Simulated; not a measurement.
Theory: DFT PBE, scalar-relativistic, plane waves, PAW. Cutoff 420 eV, Γ-centred meshes of about 0.25 Å⁻¹ or finer for metals and 0.3 Å⁻¹ for insulators (2π included), Gaussian smearing. No spin polarisation.

This relaxed SrPd5 cell comes from a structure search over trial cells.

```cif
data_structure
_symmetry_space_group_name_H-M 'P6/mmm'
_symmetry_Int_Tables_number 191
_cell_length_a 5.4597
_cell_length_b 5.4597
_cell_length_c 4.4339
_cell_angle_alpha 90.000
_cell_angle_beta 90.000
_cell_angle_gamma 120.000
_cell_volume 114.46
loop_
_atom_site_label
_atom_site_type_symbol
_atom_site_symmetry_multiplicity
_atom_site_Wyckoff_symbol
_atom_site_fract_x
_atom_site_fract_y
_atom_site_fract_z
_atom_site_occupancy
Sr1 Sr 1 a 0.00000 0.00000 0.00000 1
Pd1 Pd 2 c 0.66667 0.33333 0.00000 1
Pd2 Pd 3 g 0.50000 0.00000 0.50000 1
```

**Question.** Does it survive phonon and random-displacement tests?

**Answer.** As far as tested, yes. The phonons on a 2×2×2 q mesh of the computed 6-atom cell show no imaginary mode. (Phonon run: 6×6×8 k mesh, Gaussian smearing of 0.10 eV.) After random moves of the atoms it relaxes back. The optical modes at Γ run from 59 to 235 cm⁻¹, and the highest mode on the mesh lies at 255 cm⁻¹. The cell is of the CaCu5 type. Around Sr lie 6 Pd at 3.15 Å and 12 Pd at 3.52 Å; Pd on a site of symmetry -6m2 is surrounded by 6 Pd at 2.72 Å, 3 Sr at 3.15 Å and 3 Pd at 3.15 Å; around Pd on a site of symmetry mmm lie 8 Pd at 2.72–2.73 Å and 4 Sr at 3.52 Å. It has the structure into which a cell as deposited in COD relaxes.

Phonons of metals hang on the k mesh and the smearing.

Wall time of the runs, where recorded: PBE cell relaxation (3 runs, 6 atoms), 1.7 to 2.3 min each on one thread; PBE phonon run, 24 min on 3 threads. They ran on Intel Xeon at 2.5 GHz (Skylake/Cascade Lake). Launch command of the longest: `dft run input.yaml --threads 3 --pin off --max-ram 7680MiB --backend cpu --events-out ev --progress --plain --runs-dir out`. The times give a sense of scale, and aren't a controlled comparison. The hosts were shared with other jobs. The program was a development build.
